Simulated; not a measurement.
The geometry is COD entry 9008820, unchecked; take it as a test cell.

LaMg: DFT, LDA, PAW with the program's default frozen-core files, scalar-relativistic.

Command: `dft run input.yaml --threads 1 --pin off --max-ram 3072MiB --backend cpu --events-out ev --progress --plain --runs-dir out` The run took 12 s on 1 thread of Arm Neoverse V2 (shared host), peak memory 0.41 GiB.

```yaml
crystal:
  lattice:
    - [3.965, 0.0, 0.0]
    - [0.0, 3.965, 0.0]
    - [0.0, 0.0, 3.965]
  atoms:
    - { symbol: La, position: [0.5, 0.5, 0.5] }
    - { symbol: Mg, position: [0.0, 0.0, 0.0] }
kpoints:
  mp_grid: { grid: [10, 10, 10] }
  band_path:
    path:
      - [0.0, 0.0, 0.0]
      - [0.0, 0.5, 0.0]
      - [0.5, 0.5, 0.0]
      - [0.0, 0.0, 0.0]
      - [0.5, 0.5, 0.5]
      - [0.0, 0.5, 0.0]
      - [0.5, 0.5, 0.5]
      - [0.5, 0.5, 0.0]
    npoints: 14
scf:
  occupations: { method: fermi_dirac, width: 0.08 }
hamiltonian:
  xc: lda
  pseudopotentials: { kind: paw }
output:
  forces: true
  stress: true
  eigenvalues: true
  efg: { contact_densities: true }
  populations: true
  bader: true
  dos: { projected: true, de: 0.2, e_range: [-14, 8] }
  write_density: true
  write_potential: true
  elf: true
  volumetric_format: npy
```

Output:

```
La: projections on atomic orbitals take those of the free atom [Kr 4d10] 4f0 5s2 5p6 5d1 6s2, of charge +0.00 (hamiltonian.pseudopotentials.projection_atoms); the dataset's partial waves leave at most 1.9e-5 of an orbital's norm unspanned inside its sphere
La: output.efg is read without spin–orbit coupling, which moves field gradients at and beside such atoms by some per cent and up to a factor of two; PAW files take it under magnetization.noncollinear and magnetization.spin_orbit
Engine: dft
Pseudopotentials: kind: paw
Pseudopotential: La, paw, valence charge 11, recommended cutoff 420 eV (normal)
Pseudopotential: Mg, paw, valence charge 10, recommended cutoff 420 eV (normal)
Functional definition: SPW92
  exchange = slater_x
  correlation = pw_c
Crystal: 2 atoms, lattice volume = 62.335 Å³
Basis set: ecut = 420 eV, 1213 PW (Γ)
Bands: 15, of which v1, the nominal top of the filled ones, is band 11 counted from 1 (10 counted from 0)
Symmetry: 48 space group operations
Space group: Pm-3m (ITA 221), of the structure as read, at distance tolerance 4.0e-5 Å
k-points: 56 of 1000
Non-local potential: La, projectors of the file, l = 0: 3, l = 1: 2, l = 2: 2, l = 3: 3
Non-local potential: Mg, projectors of the file, l = 0: 3, l = 1: 2, l = 2: 1
PAW form: soft (Blöchl's): semilocal exchange-correlation on the pseudo side does not see the compensation charge
PAW frozen core: La, regenerated for the run's functional, and the local potential with it (the file was generated under x = pbe(κ = 0.804, μ = 0.2195149727645171), c = pbe(β = 0.06672455060314922))
PAW frozen core: Mg, regenerated for the run's functional, and the local potential with it (the file was generated under x = pbe(κ = 0.804, μ = 0.2195149727645171), c = pbe(β = 0.06672455060314922))
PAW one-centre angular grid: La, 590 points (default); XC on 64 Gauss nodes
PAW one-centre angular grid: Mg, 110 points (default); XC on 64 Gauss nodes
Initial density: superposition of atomic densities (neutral atoms: chi_scale 0, normalization atom), corrected by the library's trained network
Initial wavefunctions: pseudopotential atomic-orbital guess
Functional: x = slater, c = lda
SCF iter   1: F=—  HF=-7977.897513 eV  |F-HF|=—  |Δ(HF+E_count)|=         —  Δρ=5.55e-3  dr2=1.13e-2  ethr=1.77e-3  ⟨swp⟩=3.8  Hψ=3689  notcnv=0
preconditioner: auto → Kerker (q_TF=auto, 2.276 Å⁻¹)  [metal: Δε(μ)=0.109 eV  Ē_g=2.623 eV  σ=0.080 eV  W_gap=0.32  n_scr=18 (ndim 8)  ℏωp=10.5 eV  f_vac=0.000  D(μ)=2.03/eV (n_scr^D=18)]
SCF iter   2: F=—  HF=-7977.891706 eV  |F-HF|=—  |Δ(HF+E_count)|=   5.81e-3  Δρ=2.24e-3  dr2=1.96e-3  ethr=5.39e-5  ⟨swp⟩=2.1  Hψ=2132  notcnv=0
SCF iter   3: F=—  HF=-7977.891309 eV  |F-HF|=—  |Δ(HF+E_count)|=   3.97e-4  Δρ=5.82e-4  dr2=2.01e-4  ethr=9.34e-6  ⟨swp⟩=2.0  Hψ=1626  notcnv=0
SCF iter   4: F=—  HF=-7977.891335 eV  |F-HF|=—  |Δ(HF+E_count)|=   2.61e-5  Δρ=1.25e-4  dr2=1.29e-5  ethr=9.59e-7  ⟨swp⟩=1.8  Hψ=992  notcnv=0
SCF iter   5: F=—  HF=-7977.891331 eV  |F-HF|=—  |Δ(HF+E_count)|=   4.67e-6  Δρ=1.98e-5  dr2=2.50e-7  ethr=6.16e-8  ⟨swp⟩=2.4  Hψ=1361  notcnv=0
SCF iter   6: F=-7977.891331 eV  HF=-7977.891331 eV  |F-HF|=2.51e-10  |Δ(HF+E_count)|=   2.89e-8  Δρ=3.17e-6  dr2=5.50e-9  ethr=4.76e-10  ⟨swp⟩=10.3  Hψ=6196  notcnv=0
SCF 1 converged in 6 iterations: F = -7977.891331 eV  dr2 = 5.50e-9
  greatest PAW one-centre occupation: 1.000 electrons in one spin orbital (limit 2), on the Mg atom at site 1 (counted from 0), in its partial waves of l = 1
NSCF: frozen V_eff on 99 k-points
SCF converged after 6 iterations
Free energy (F): -7977.891331 eV
Harris-Foulkes:  -7977.891331 eV  (|F-HF|=2.51e-10)
Internal energy: -7977.848434 eV  (E = F + TS)
E sigma→0 (E₀):  -7977.869882 eV
Entropy (-TS):   -0.042897 eV (-21.448 meV/atom)
Fermi energy:    8.235405 eV
--- Per-component energies (eV) ---
  E_band       = -403.421749
  E_kinetic    = 266.500533
  E_local      = -2014.527142  (includes V_loc(G=0)·N_el)
  E_nonlocal   = 195.316964
  E_hartree    = 713.829140
  E_xc         = -165.698924
  E_vxc        = -182.946778  (∫ρ·V_xc dr)
  E_paw        = -5514.768204  (= ΣΔE_a)
  E_vpaw       = -95.421870  (= ΣTr[D̂ρ^β])
  E_aug_tail   = 0.000001  (compensation charges beyond the density's cutoff)
  E_ewald      = -1458.973998
  E_core_change = 0.473196  (= ΣΔE_core)
  E_smearing   = -0.042897  (= −TS)
  E_closure    = -0.000000  (closes the sum)
  Σ components = -7977.891331   (vs F -7977.891331, Δ=0.00e0)
--- Forces (eV/Å), atoms counted from 1 ---
  atom   1  La     0.00000000     0.00000000    -0.00000000
  atom   2  Mg     0.00000000    -0.00000000     0.00000000
  max |Σ_I F_I| component: 5.18e-31 eV/Å
--- Stress (GPa, compression-positive) ---
       -2.730076      -0.000000      -0.000000
       -0.000000      -2.730076       0.000000
        0.000000       0.000000      -2.730076
  P = ⅓ Tr σ = -2.7301 GPa (-27.301 kbar)
--- PAW observables at the nuclei: V_zz in 10²¹ V/m², potentials from the cell's mean, atoms counted from 1 ---
  atom   1  La V_zz =    -0.000000   η = 0.0000   by run symmetry: forbidden
            electrostatic potential = -9872.252591 V   contact ρ = 2238467.475649 e/Å³
  atom   2  Mg V_zz =    +0.000000   η = 0.0000   by run symmetry: forbidden
            electrostatic potential = -1103.130270 V   contact ρ = 7720.168593 e/Å³
--- Band table (eV; the first three rows and the last of 56) ---
  k-point 0: bands = ["-66.6254", "-34.0541", "-34.0541", "-34.0541", "-24.7190", "-8.1281", "-8.1281", "-8.1281", "3.4315", "7.6735", "7.6735", "9.7046", "9.7046", "9.7046", "9.7678"]
  k-point 1: bands = ["-66.6254", "-34.0542", "-34.0541", "-34.0541", "-24.7157", "-8.1789", "-8.1237", "-8.1237", "3.5688", "7.7271", "7.7467", "9.6529", "9.7013", "9.7013", "9.7520"]
  k-point 2: bands = ["-66.6254", "-34.0545", "-34.0541", "-34.0541", "-24.7071", "-8.3083", "-8.1121", "-8.1121", "3.9560", "7.8299", "7.8792", "9.5393", "9.6857", "9.6857", "9.7027"]
  k-point 55: bands = ["-66.6253", "-34.0551", "-34.0551", "-34.0551", "-24.6190", "-8.4797", "-8.4797", "-8.4797", "6.7205", "6.7205", "6.7205", "8.3911", "9.7716", "9.7716", "9.7716"]
--- Löwdin populations: 2 sites ---
  site symbol       q [e]
     0     La     11.8038
     1     Mg      8.9671
  spilling = 0.010907 (of n_electrons = 21.000000)
--- Bader charges: 2 sites ---
  site symbol  charge [e]  shift [e]
     0     La      0.3483     0.0000
     1     Mg     -0.3483     0.0000
  estimated error of the sums over rays = 2.3e-4 e
```

populations.tsv:

```
# site	symbol	l	j	q
# orbitals = lowdin
# n_electrons = 21.000000
# spilling = 0.010907
# projection_atom_La: [Kr 4d10] 4f0 5s2 5p6 5d1 6s2
0	La	0_5S	-	1.958883
0	La	0_6S	-	0.904103
0	La	1_5P	-	5.963903
0	La	2_5D	-	2.848296
0	La	3_4F	-	0.128637
1	Mg	0_2S	-	1.994551
1	Mg	0_3S	-	0.972892
1	Mg	1_2P	-	5.999686
```

bader_charges.tsv:

```
# site	symbol	x_ang	y_ang	z_ang	partial_charge_e	electrons	volume_ang3	relative_density_drop	shared_charge_e	partial_wave_shift_e
# quadrature_error_electrons = 2.3e-4
0	La	1.9825	1.9825	1.9825	0.34826	56.65174	35.41	-	0.34826	0.00000
1	Mg	0.0000	0.0000	0.0000	-0.34826	12.34826	26.92	-	-0.34826	0.00000
```
